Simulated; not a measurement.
**Magnetic order of Li3Ni2SbO6 at several levels**

```yaml
crystal:
  lattice:
    - [2.59140, -4.48390, 0.00000]
    - [2.59140, 4.48390, 0.00000]
    - [-1.73825, 0.00000, 4.85607]
  atoms:
    - { symbol: Li, position: [0.83600, 0.16400, 0.50000] }
    - { symbol: Li, position: [0.16400, 0.83600, 0.50000] }
    - { symbol: Li, position: [0.50000, 0.50000, 0.50000] }
    - { symbol: Ni, position: [0.66630, 0.33370, 0.00000] }
    - { symbol: Ni, position: [0.33370, 0.66630, 0.00000] }
    - { symbol: Sb, position: [0.00000, 0.00000, 0.00000] }
    - { symbol: O, position: [0.76320, 0.76320, 0.22900] }
    - { symbol: O, position: [0.23680, 0.23680, 0.77100] }
    - { symbol: O, position: [0.08730, 0.40830, 0.22830] }
    - { symbol: O, position: [0.59170, 0.91270, 0.77170] }
    - { symbol: O, position: [0.91270, 0.59170, 0.77170] }
    - { symbol: O, position: [0.40830, 0.08730, 0.22830] }
```

The same starts (parallel, antiparallel patterns that fit this cell, and no moments) were run with plane-wave PAW DFT (atoms fixed, collinear spin, no spin-orbit coupling; 5×5×5 Γ-centred mesh, fermi-dirac occupations of width 0.050 eV) at these levels: r2SCAN, 500 eV; r2SCAN with U_eff = 2.5 eV on Ni d (all-electron-ortho-atomic projectors), 500 eV.

Which order does each level favour, and how strongly?

The runs give, at zero smearing:

```json
{"level": "r2SCAN", "lowest state": "parallel moments", "mean moment on Ni (μB)": "1.63", "parallel less best compensated antiparallel (meV per Ni)": "-6", "gain over no moments (meV per Ni)": "1680"}
{"level": "r2SCAN + U", "lowest state": "parallel moments", "mean moment on Ni (μB)": "1.68", "parallel less best compensated antiparallel (meV per Ni)": "-4", "gain over no moments (meV per Ni)": "2366"}
```

Site moments are taken in small spheres that don't touch (radius about 0.4 of the atom's shortest bond), so those of the magnetic atoms read low. Only r2SCAN resolves the two orders, and it favours parallel moments: the difference runs from -6 to -4 meV per Ni.

The cell is that of a Crystallography Open Database entry, unchanged.

Caveats: only orders that fit this cell were tried, so the true order may need a larger cell or canted moments; atoms and cell are held at the entry's values; differences under about 5 meV per magnetic atom weren't tested against a denser mesh or another U, and are taken as unresolved; the U is a value in common use, not computed for this crystal; the state without moments isn't the paramagnet, so the last column is no ordering energy, and a U inflates it.
